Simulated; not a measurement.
# KCl with Li replacing K: Gradients around a point defect

Defect: Li replacing K, neutral cell, 32 atoms; a supercell of KCl (CsCl type, Pm-3m) built from a computed structure from the Materials Project (it need not be an observed phase), with the ions relaxed around the defect (PBE).

```cif
data_K15LiCl16
_symmetry_space_group_name_H-M 'Fm-3m'
_symmetry_Int_Tables_number 225
_cell_length_a 15.3568
_cell_length_b 15.3568
_cell_length_c 15.3568
_cell_angle_alpha 90.000
_cell_angle_beta 90.000
_cell_angle_gamma 90.000
loop_
_atom_site_label
_atom_site_type_symbol
_atom_site_symmetry_multiplicity
_atom_site_Wyckoff_symbol
_atom_site_fract_x
_atom_site_fract_y
_atom_site_fract_z
Li Li 4 a 0.0000 0.0000 0.0000
K2 K 24 d 0.0000 0.2500 0.2500
K5 K 8 c 0.2500 0.2500 0.2500
K8 K 24 e 0.2459 0.5000 0.5000
K12 K 4 b 0.5000 0.5000 0.5000
Cl17 Cl 32 f 0.1212 0.1212 0.1212
Cl21 Cl 32 f 0.3739 0.3739 0.3739
```

One atom of each set is listed; the run and its k-mesh use a cell of 32 atoms with edges of 10.86, 10.86, 10.86 Å.

All values are calculated (DFT, PBE, plane waves and PAW, scalar-relativistic, 420 eV cutoff, Γ-centred 2×2×2 k-points, Fermi–Dirac smearing 0.01 eV), not measured.

C_Q = eQV_zz/h, which is 24.18 MHz for Q = 1 b and V_zz = 10²¹ V/m²; η = (V_xx − V_yy)/V_zz.

Moments used: Q(7Li) = -40.10 mb; Q(35Cl) = -81.12 mb; Q(39K) = 60.30 mb.

**Question.** What gradients do the nuclei at and around the defect feel?

**Answer.** The run is not spin-polarised.

```csv
site,atoms alike,distance (Å),V_zz (10²¹ V/m²),η,C_Q (MHz)
Li,1,0.00,0.00,–,0
Cl17,8,3.22,1.21,0.00,-2.38
K8,6,3.78,-0.23,0.00,-0.339
K2,6,5.43,-0.16,0.61,-0.239
Cl21,8,6.36,0.17,0.00,-0.337
K5,2,6.65,0.00,–,0
K12,1,7.68,0.00,–,0
```

In the pure host every site is cubic and has no gradient, so all of these come from the defect and its images.

The impurity has 8 Cl at 3.22 Å.

The defect repeats with the cell of 32 atoms, so it feels its images. K2, Cl21, K5 and K12 lie about as near to a second image as to the first, so V_zz and η there (zeros too) aren't those beside a lone defect. The relaxation keeps the site symmetry m-3m of the start, so the impurity can't leave its site; a start off the site could end lower.

Run time: the run behind this (32 atoms in its input) took 79 s on one thread of Arm Neoverse V2. The command was `dft run input.yaml --threads 1 --pin off --max-ram 3072MiB --backend cpu --events-out ev --progress --plain --runs-dir out`. The machine was shared, so the time is rough. The program was a development build.
